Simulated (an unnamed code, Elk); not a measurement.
**Where the states of AgCl lie**

```
Ag Cl
1.0
     3.43397    0.00000    0.00000
     0.00000    3.43397    0.00000
     0.00000    0.00000    3.43397
Ag Cl
1 1
Direct
  0.00000 0.00000 0.00000
  0.50000 0.50000 0.50000
```

Structure from Materials Project entry mp-726265 (possibly hypothetical), not relaxed further.

The calculation used DFT, PBE, all-electron APW+lo, Dirac cores, scalar-relativistic bands in Elk 11.2.3 with local patches.

Sampling and basis: a Γ-centred 7×7×7 k mesh, Fermi–Dirac smearing of 0.0272 eV, R·Kmax = 8 on the mean sphere radius, lmax = 10, no spin polarisation; local orbitals for empty d or f shells were added to the species files; the unnamed code's LAPW agrees with Elk's plain run of this crystal within 0.15 eV in the gap (where the two part, Elk's levels and gaps are left out).

States per eV and cell, averaged over 0.6 eV, from -5.0 to 6.9 eV, with energies (bin centres) from the valence-band top; empty bins are left out. The partial columns, the largest 4 alone, are parts inside the muffin-tin spheres by angular momentum, or the part between the spheres (interstitial), summed over atoms of an element.

```json
{"E (eV)": "-4.8", "total": "0.24", "Ag d": "0.02", "Cl p": "0.10", "interstitial": "0.09", "Ag s": "0.02"}
{"E (eV)": "-4.3", "total": "1.96", "Ag d": "0.37", "Cl p": "0.80", "interstitial": "0.66", "Ag s": "0.10"}
{"E (eV)": "-3.7", "total": "2.67", "Ag d": "0.68", "Cl p": "1.07", "interstitial": "0.79", "Ag s": "0.07"}
{"E (eV)": "-3.1", "total": "2.54", "Ag d": "1.07", "Cl p": "0.83", "interstitial": "0.57", "Ag s": "0.02"}
{"E (eV)": "-2.5", "total": "4.76", "Ag d": "3.21", "Cl p": "0.83", "interstitial": "0.65", "Ag s": "0.02"}
{"E (eV)": "-2.0", "total": "6.29", "Ag d": "5.44", "Cl p": "0.29", "interstitial": "0.47", "Ag s": "0.02"}
{"E (eV)": "-1.4", "total": "4.25", "Ag d": "3.20", "Cl p": "0.62", "interstitial": "0.35", "Ag s": "0.03"}
{"E (eV)": "-0.8", "total": "2.42", "Ag d": "1.18", "Cl p": "0.93", "interstitial": "0.27", "Ag s": "0.01"}
{"E (eV)": "-0.2", "total": "2.52", "Ag d": "1.04", "Cl p": "1.20", "interstitial": "0.26", "Ag s": "0.00"}
{"E (eV)": "0.4", "total": "0.02", "Ag d": "0.01", "Cl p": "0.01", "interstitial": "0.00", "Ag s": "0.00"}
{"E (eV)": "0.9", "total": "0.01", "Ag d": "0.00", "Cl p": "0.00", "interstitial": "0.00", "Ag s": "0.00"}
{"E (eV)": "1.5", "total": "0.04", "Ag d": "0.00", "Cl p": "0.01", "interstitial": "0.01", "Ag s": "0.01"}
{"E (eV)": "2.1", "total": "0.08", "Ag d": "0.00", "Cl p": "0.02", "interstitial": "0.03", "Ag s": "0.03"}
{"E (eV)": "2.7", "total": "0.17", "Ag d": "0.00", "Cl p": "0.04", "interstitial": "0.06", "Ag s": "0.05"}
{"E (eV)": "3.3", "total": "0.67", "Ag d": "0.03", "Cl p": "0.11", "interstitial": "0.23", "Ag s": "0.25"}
{"E (eV)": "3.8", "total": "1.92", "Ag d": "0.06", "Cl p": "0.35", "interstitial": "0.65", "Ag s": "0.72"}
{"E (eV)": "4.4", "total": "0.56", "Ag d": "0.01", "Cl p": "0.12", "interstitial": "0.19", "Ag s": "0.19"}
{"E (eV)": "5.0", "total": "0.03", "Ag d": "0.00", "Cl p": "0.00", "interstitial": "0.02", "Ag s": "0.00"}
{"E (eV)": "5.6", "total": "0.14", "Ag d": "0.00", "Cl p": "0.01", "interstitial": "0.08", "Ag s": "0.00"}
{"E (eV)": "6.1", "total": "0.46", "Ag d": "0.01", "Cl p": "0.04", "interstitial": "0.23", "Ag s": "0.02"}
{"E (eV)": "6.7", "total": "0.96", "Ag d": "0.03", "Cl p": "0.09", "interstitial": "0.49", "Ag s": "0.02"}
```

Task: Where is the centre of the filled Ag d states between -15 eV and the top of the filled states?

Result: -1.97 eV from the valence-band top.

Wall time with 2 atoms in the input: unnamed code, 10 s on one thread of Intel Xeon Platinum 8375C (Ice Lake). Time covers all that its run computed. The hosts were shared, and the unnamed code was a development build.
